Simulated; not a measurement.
# ZrO2 (Pca2_1): further runs, part 3 of 3

**4. Band structure, BLYP**

The input, input.yaml:

```yaml
crystal:
  lattice:
    - [5.26, 0.0, 0.0]
    - [0.0, 5.068, 0.0]
    - [0.0, 0.0, 5.077]
  atoms:
    - { symbol: Zr, position: [0.53, 0.733, 0.25] }
    - { symbol: Zr, position: [0.47, 0.267, 0.75] }
    - { symbol: Zr, position: [0.03, 0.267, 0.25] }
    - { symbol: Zr, position: [0.97, 0.733, 0.75] }
    - { symbol: O, position: [0.729, 0.463, 0.5] }
    - { symbol: O, position: [0.271, 0.537, 0.0] }
    - { symbol: O, position: [0.229, 0.537, 0.5] }
    - { symbol: O, position: [0.771, 0.463, 0.0] }
    - { symbol: O, position: [0.861, 0.932, 0.394] }
    - { symbol: O, position: [0.139, 0.068, 0.894] }
    - { symbol: O, position: [0.361, 0.068, 0.394] }
    - { symbol: O, position: [0.639, 0.932, 0.894] }
hamiltonian:
  xc: blyp
  pseudopotentials: { kind: paw }
kpoints:
  mp_grid: { grid: [4, 4, 4] }
  band_path:
    path:
      - [[0.0, 0.0, 0.0], [0.0, 0.5, 0.0], [0.0, 0.5, 0.5], [0.0, 0.0, 0.5], [0.0, 0.0, 0.0], [0.5, 0.0, 0.0], [0.5, 0.5, 0.0], [0.5, 0.5, 0.5], [0.5, 0.0, 0.5], [0.5, 0.0, 0.0]]
      - [[0.0, 0.0, 0.5], [0.5, 0.0, 0.5]]
      - [[0.5, 0.5, 0.0], [0.0, 0.5, 0.0]]
      - [[0.0, 0.5, 0.5], [0.5, 0.5, 0.5]]
    npoints: 10
scf:
  occupations: { method: fermi_dirac, width: 0.05 }
  n_extra_bands: 30
output:
  forces: true
  stress: true
  eigenvalues: true
  fatbands: false
```

Potentials or basis: built-in PAW.

Command:

```bash
$ dft run input.yaml --threads 4 --pin off --max-ram 11264MiB --backend cpu --events-out ev --progress --plain --runs-dir out
```

Log:

```text
Warning: RAYON_NUM_THREADS=4 ignored (pool sized by the plan → 4); use --threads N
scf.n_extra_bands = 30 over 48 filled bands (N_el = 96.0): the run solves 78 bands
Engine: dft, aarch64-unknown-linux-gnu
Pseudopotentials: kind: paw
Pseudopotential: Zr, paw, valence charge 12, recommended cutoff 420 eV (normal), Zr.paw
Pseudopotential: O, paw, valence charge 6, recommended cutoff 420 eV (normal), O.paw
Functional definition: BLYP
  parameter beta = 0.0042
  parameter a = 0.04918
  parameter b = 0.132
  parameter c = 0.2533
  parameter d = 0.349
  exchange = b88_x(beta = beta)
  correlation = lyp_c(a = a, b = b, c = c, d = d)
Crystal: 12 atoms, lattice volume = 135.341 Å³
[... 49 lines left out ...]
  atom   2  Zr     0.04131241    -0.21772624     0.14158185
  atom   3  Zr    -0.04131241    -0.21772624     0.14158185
  atom   4  Zr     0.04131241     0.21772624     0.14158185
  atom   5  O      0.10292472    -0.05777893    -0.10513942
  atom   6  O     -0.10292472     0.05777893    -0.10513942
  atom   7  O      0.10292472     0.05777893    -0.10513942
  atom   8  O     -0.10292472    -0.05777893    -0.10513942
  atom   9  O      0.19918038     0.14884501    -0.03645177
  atom  10  O     -0.19918038    -0.14884501    -0.03645177
  atom  11  O      0.19918038    -0.14884501    -0.03645177
  atom  12  O     -0.19918038     0.14884501    -0.03645177
  max |Σ_I F_I| component: 3.73e-5 eV/Å
--- Stress (GPa, compression-positive) ---
       13.443743       0.000000       0.000000
        0.000000      12.174608       0.000000
        0.000000       0.000000      13.215730
  P = ⅓ Tr σ = 12.9447 GPa (129.447 kbar)
--- Band table (eV; the first three rows and the last of 27) ---
  k-point 0: bands = ["-36.0692", "-36.0087", "-36.0075", "-36.0037", "-14.6328", "-14.6215", "-14.6086", "-14.1996", "-14.1290", "-14.1038", "-14.0885", "-14.0705", "-14.0498", "-13.9217", "-13.9073", "-13.8978", "-6.0517", "-4.9625", "-4.8271", "-4.8108", "-4.0374", "-4.0306", "-3.9973", "-3.8106", "6.4790", "6.5944", "6.7027", "7.0325", "7.2173", "7.2711", "8.6725", "8.6821", "8.7827", "8.8968", "9.1878", "9.2942", "9.6226", "9.6322", "9.7498", "10.0954", "10.2707", "10.4264", "10.5240", "10.7073", "10.8459", "11.3319", "11.4924", "11.6348", "16.0540", "16.1132", "16.2936", "16.5890", "16.6214", "16.8365", "17.0775", "17.3588", "17.5616", "17.9689", "18.0705", "18.1312", "18.3171", "18.3563", "18.9590", "19.4610", "19.6073", "20.2893", "20.9311", "20.9474", "21.0698", "24.2392", "25.0210", "25.0535", "25.1883", "25.5160", "25.8868", "26.4998", "26.5353", "26.6168"]
  k-point 1: bands = ["-36.0597", "-36.0133", "-36.0084", "-36.0076", "-14.5601", "-14.5540", "-14.5504", "-14.2784", "-14.1610", "-14.1144", "-14.1037", "-14.0812", "-14.0215", "-13.9805", "-13.9455", "-13.9299", "-5.7880", "-4.9274", "-4.8315", "-4.7849", "-4.2127", "-4.0287", "-4.0068", "-3.9215", "6.6031", "6.7486", "7.0306", "7.1695", "7.3666", "7.7975", "8.2713", "8.3296", "8.5928", "8.8826", "8.9073", "9.3796", "9.4515", "9.4982", "9.6718", "10.0042", "10.1463", "10.3743", "10.5606", "10.7671", "10.8596", "11.2826", "11.4152", "11.5052", "15.8417", "16.0647", "16.1743", "16.4386", "16.8548", "16.9743", "17.0698", "17.1078", "17.8401", "18.1475", "18.1860", "18.2138", "18.4490", "18.7160", "19.2407", "19.6019", "19.6935", "20.3978", "20.7292", "20.7818", "20.8805", "23.1607", "24.1538", "24.8892", "25.5968", "25.7888", "25.8665", "26.3263", "26.8901", "27.4418"]
  k-point 2: bands = ["-36.0365", "-36.0365", "-36.0080", "-36.0080", "-14.4326", "-14.4326", "-14.4211", "-14.4211", "-14.2493", "-14.2493", "-14.0899", "-14.0899", "-13.9947", "-13.9947", "-13.9771", "-13.9771", "-5.1790", "-5.1790", "-4.8635", "-4.8635", "-4.1728", "-4.1728", "-4.0223", "-4.0223", "6.8747", "6.8747", "7.6750", "7.6750", "7.6948", "7.6948", "8.0236", "8.0236", "8.3054", "8.3054", "9.2134", "9.2134", "9.2364", "9.2364", "9.7098", "9.7098", "9.9893", "9.9893", "10.7494", "10.7494", "11.2413", "11.2413", "11.3716", "11.3716", "15.7367", "15.7367", "16.1956", "16.1956", "17.0763", "17.0763", "17.1441", "17.1441", "18.1175", "18.1175", "18.2715", "18.2715", "18.6607", "18.6607", "19.7267", "19.7267", "20.4844", "20.4844", "20.5028", "20.5028", "21.1720", "21.1720", "24.3945", "24.3945", "25.9476", "25.9476", "25.9834", "25.9834", "27.6766", "27.6766"]
  k-point 26: bands = ["-36.0221", "-36.0221", "-36.0221", "-36.0221", "-14.5997", "-14.5997", "-14.5997", "-14.5997", "-14.0063", "-14.0063", "-14.0063", "-14.0063", "-13.9624", "-13.9624", "-13.9624", "-13.9624", "-5.1892", "-5.1892", "-5.1892", "-5.1892", "-3.9377", "-3.9377", "-3.9377", "-3.9377", "7.5795", "7.5795", "7.5795", "7.5795", "7.7852", "7.7852", "7.7852", "7.7852", "8.9479", "8.9479", "8.9479", "8.9479", "9.6057", "9.6057", "9.6057", "9.6057", "10.1868", "10.1868", "10.1868", "10.1868", "10.8069", "10.8069", "10.8069", "10.8069", "15.7689", "15.7689", "15.7689", "15.7689", "16.7463", "16.7463", "16.7463", "16.7463", "17.7719", "17.7719", "17.7719", "17.7719", "19.4703", "19.4703", "19.4703", "19.4703", "20.8150", "20.8150", "20.8150", "20.8150", "22.9281", "22.9281", "22.9281", "22.9281", "25.3078", "25.3078", "25.3078", "25.3078", "29.2800", "29.2800"]
```

bands.tsv:

```text
[... 151 lines left out ...]
```

Run time: 34 s. Hardware: 4 threads of Arm Neoverse V1, shared host; peak memory 0.95 GiB.

What came out:

```
Free energy             : -21363.2435 eV
Pressure                : 12.9 GPa
Largest force           : 0.263 eV/Å
Band gap on the k mesh  : 3.92 eV, indirect (least direct gap 4.05 eV)
Band gap along the path : 3.92 eV, indirect (least direct gap 4.04 eV)
```

Forces on the atoms (eV/Å):
```
Zr  -0.041  0.218  0.142
Zr   0.041 -0.218  0.142
Zr  -0.041 -0.218  0.142
Zr   0.041  0.218  0.142
O    0.103 -0.058 -0.105
O   -0.103  0.058 -0.105
O    0.103  0.058 -0.105
O   -0.103 -0.058 -0.105
O    0.199  0.149 -0.036
O   -0.199 -0.149 -0.036
O    0.199 -0.149 -0.036
O   -0.199  0.149 -0.036
```

Levels at the corners of the path, in eV from the valence-band top:
| point | band 44 | band 45 | band 46 | band 47 | band 48 | band 49 | band 50 | band 51 | band 52 | band 53 |
| --- | --- | --- | --- | --- | --- | --- | --- | --- | --- | --- |
| Γ | -0.93 | -0.79 | -0.30 | -0.14 | 0.00 | 4.42 | 4.48 | 4.66 | 4.95 | 4.99 |
| X | -0.84 | -0.75 | -0.43 | -0.18 | -0.13 | 3.92 | 4.35 | 4.47 | 4.95 | 5.07 |
| S | -1.46 | -0.95 | -0.95 | -0.38 | -0.38 | 4.02 | 4.02 | 4.32 | 4.32 | 5.27 |
| Y | -0.89 | -0.39 | -0.39 | -0.26 | -0.26 | 4.10 | 4.10 | 4.56 | 4.56 | 5.44 |
| Γ | -0.93 | -0.79 | -0.30 | -0.14 | 0.00 | 4.42 | 4.48 | 4.66 | 4.95 | 4.99 |
| Z | -0.81 | -0.67 | -0.67 | -0.44 | -0.44 | 4.59 | 4.59 | 4.95 | 4.95 | 5.10 |
| U | -0.99 | -0.75 | -0.75 | -0.49 | -0.49 | 4.27 | 4.27 | 4.50 | 4.50 | 4.98 |
| R | -1.45 | -0.83 | -0.83 | -0.83 | -0.83 | 4.13 | 4.13 | 4.13 | 4.13 | 5.11 |
| T | -1.37 | -0.71 | -0.71 | -0.71 | -0.71 | 4.55 | 4.55 | 4.55 | 4.55 | 5.44 |
| Z | -0.81 | -0.67 | -0.67 | -0.44 | -0.44 | 4.59 | 4.59 | 4.95 | 4.95 | 5.10 |
| Y | -0.89 | -0.39 | -0.39 | -0.26 | -0.26 | 4.10 | 4.10 | 4.56 | 4.56 | 5.44 |
| T | -1.37 | -0.71 | -0.71 | -0.71 | -0.71 | 4.55 | 4.55 | 4.55 | 4.55 | 5.44 |
| U | -0.99 | -0.75 | -0.75 | -0.49 | -0.49 | 4.27 | 4.27 | 4.50 | 4.50 | 4.98 |
| X | -0.84 | -0.75 | -0.43 | -0.18 | -0.13 | 3.92 | 4.35 | 4.47 | 4.95 | 5.07 |
| S | -1.46 | -0.95 | -0.95 | -0.38 | -0.38 | 4.02 | 4.02 | 4.32 | 4.32 | 5.27 |
| R | -1.45 | -0.83 | -0.83 | -0.83 | -0.83 | 4.13 | 4.13 | 4.13 | 4.13 | 5.11 |

Caveat: the pressure holds a Pulay correction of +0.8 GPa for the finite cutoff; the PAW data sets come from PBE, with cores solved anew for the run's functional, which leaves a small shift of forces and pressure.

**5. Band structure, r2SCAN**

Edit input.yaml of step 4 so:

```diff
@@ -19,3 +19,3 @@
 hamiltonian:
-  xc: blyp
+  xc: r2scan
   pseudopotentials: { kind: paw }
```

Command:

```bash
$ dft run input.yaml --threads 4 --pin off --max-ram 11264MiB --backend cpu --events-out ev --progress --plain --runs-dir out
```

Wall time 58 s (4 threads of Arm Neoverse V1, shared host); peak memory 1.3 GiB.

The run converged. Its results:

- Free energy: -21352.6847 eV
- Pressure: 2.5 GPa
- Largest force: 0.230 eV/Å
- Band gap on the k mesh: 4.40 eV, indirect (least direct gap 4.52 eV)
- Band gap along the path: 4.40 eV, indirect (least direct gap 4.52 eV)

Forces in eV/Å, atoms in the order of the input:
```
Zr  -0.001  0.194  0.119
Zr   0.001 -0.194  0.119
Zr  -0.001 -0.194  0.119
Zr   0.001  0.194  0.119
O    0.070  0.024 -0.090
O   -0.070 -0.024 -0.090
O    0.070 -0.024 -0.090
O   -0.070  0.024 -0.090
O    0.188  0.129 -0.029
O   -0.188 -0.129 -0.029
O    0.188 -0.129 -0.029
O   -0.188  0.129 -0.029
```

Stress tensor (GPa, compression positive):
```
3.00 0.00 0.00
0.00 1.70 0.00
0.00 0.00 2.89
```

Levels at the corners of the path, in eV from the valence-band top:
```
point  band 45  band 46  band 47  band 48  band 49  band 50  band 51  band 52
    Γ    -0.79    -0.31    -0.14     0.00     4.92     4.95     5.14     5.47
    X    -0.77    -0.43    -0.19    -0.12     4.40     4.84     4.96     5.43
    S    -0.97    -0.97    -0.39    -0.39     4.48     4.48     4.78     4.78
    Y    -0.40    -0.40    -0.26    -0.26     4.56     4.56     5.06     5.06
    Γ    -0.79    -0.31    -0.14     0.00     4.92     4.95     5.14     5.47
    Z    -0.68    -0.68    -0.46    -0.46     5.08     5.08     5.44     5.44
    U    -0.77    -0.77    -0.50    -0.50     4.72     4.72     4.97     4.97
    R    -0.85    -0.85    -0.85    -0.85     4.59     4.59     4.59     4.59
    T    -0.73    -0.73    -0.73    -0.73     5.02     5.02     5.02     5.02
    Z    -0.68    -0.68    -0.46    -0.46     5.08     5.08     5.44     5.44
    Y    -0.40    -0.40    -0.26    -0.26     4.56     4.56     5.06     5.06
    T    -0.73    -0.73    -0.73    -0.73     5.02     5.02     5.02     5.02
    U    -0.77    -0.77    -0.50    -0.50     4.72     4.72     4.97     4.97
    X    -0.77    -0.43    -0.19    -0.12     4.40     4.84     4.96     5.43
    S    -0.97    -0.97    -0.39    -0.39     4.48     4.48     4.78     4.78
    R    -0.85    -0.85    -0.85    -0.85     4.59     4.59     4.59     4.59
```

Caveat: the PAW data sets come from PBE, with cores solved anew for the run's functional, which leaves a small shift of forces and pressure. r2SCAN opens gaps a little over a GGA but as a rule still falls short of measured ones.

**6. Overview**

| level | k mesh | cutoff (eV) | gap on the mesh (eV) | pressure (GPa) | largest force (eV/Å) |
| --- | --- | --- | --- | --- | --- |
| PBE | 5 × 5 × 5 | 420 | 3.89 | 6.2 | 0.24 |
| revPBE | 4 × 4 × 4 | 420 | 3.91 | 9.5 | 0.25 |
| BLYP | 4 × 4 × 4 | 420 | 3.92 | 12.9 | 0.26 |
| r2SCAN | 4 × 4 × 4 | 500 | 4.40 | 2.5 | 0.23 |

Alike in all rows: task band structure; potentials or basis built-in PAW; no spin polarisation; cell as given; smearing fermi-dirac 0.05 eV.

On the cell as given the gap runs from 3.88 eV (PBE) to 4.40 eV (r2SCAN); the meshes differ, which moves gaps too. The pressure there spans 2.5 GPa (r2SCAN) to 12.9 GPa (BLYP); a positive pressure means that this level wants a larger cell, a negative one a smaller.

Caveats: the PAW data sets come from PBE, with cores solved anew for the run's functional, which leaves a small shift of forces and pressure (some runs).

Total energies depend on the potentials used, so only differences within one code and one set of settings carry meaning.
